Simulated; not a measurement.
EuZn under compression and expansion

```yaml
crystal:
  lattice:
    - [3.74120, 0.00000, 0.00000]
    - [0.00000, 3.74120, 0.00000]
    - [0.00000, 0.00000, 3.74120]
  atoms:
    - { symbol: Eu, position: [0.00000, 0.00000, 0.00000] }
    - { symbol: Zn, position: [0.50000, 0.50000, 0.50000] }
```

The cell is the one relaxed in the Materials Project (mp-1261), not relaxed further here; entries there can be hypothetical.

Semilocal functionals without a Hubbard term describe localised f shells poorly; where the shell is localised, the real material differs.

The magnetic state is the one reached from the start moments; no search over orders was made, so it needn't be the ground state.

Spin–orbit coupling is left out, though it moves levels of the heavy atoms by tenths of an eV or more.

All numbers are computed: DFT, PBE, all-electron LAPW, scalar-relativistic; DFT, PBE, PAW with the program's default frozen-core files, scalar-relativistic.

For LAPW: a Γ-centred 10×10×10 k mesh, Fermi–Dirac smearing of 0.03 eV, basis error target 0.5 meV/atom, spin-polarised from start moments Eu1 7 μB. PAW takes a cutoff of 420 eV at this cell. The runs share mesh, smearing and spin set-up. Plane-wave (PAW) pressures include the program's estimate of the Pulay term.

The cell above is scaled evenly, with fractional coordinates and shape held.

```csv
V/V(cell),V (Å³/atom),"P, LAPW (GPa)","P, PAW (GPa)","moment, LAPW (μB)"
0.9405,24.624,2.64,2.57,6.96
0.9800,25.658,0.95,0.88,6.98
1.0000,26.182,0.22,0.15,6.99
1.0200,26.706,?,?,?
1.0600,27.753,-1.57,-1.63,7.01
```

**Question.** Fill in the row V/V(cell) = 1.0200.

**Answer.** P, LAPW (GPa) = -0.44, P, PAW (GPa) = -0.51, moment, LAPW (μB) = 7.00.

**Question.** What do Birch–Murnaghan fits to the pressures give?

**Answer.** LAPW: V0 = 26.35 Å³/atom, B0 = 34 GPa, B0′ = 4.3; PAW: V0 = 26.30 Å³/atom, B0 = 34 GPa, B0′ = 4.3.

PAW's V0 lies -0.20 % from the all-electron value and its B0 0.6 %. Symmetry fixes shape and coordinates here, so this is the relaxed modulus.

Timing: 10 timed runs behind this (inputs of 2 atoms) needed 7.8 to 38 s of wall time each (median 23 s), on one thread (processor not recorded). The program was a development build.
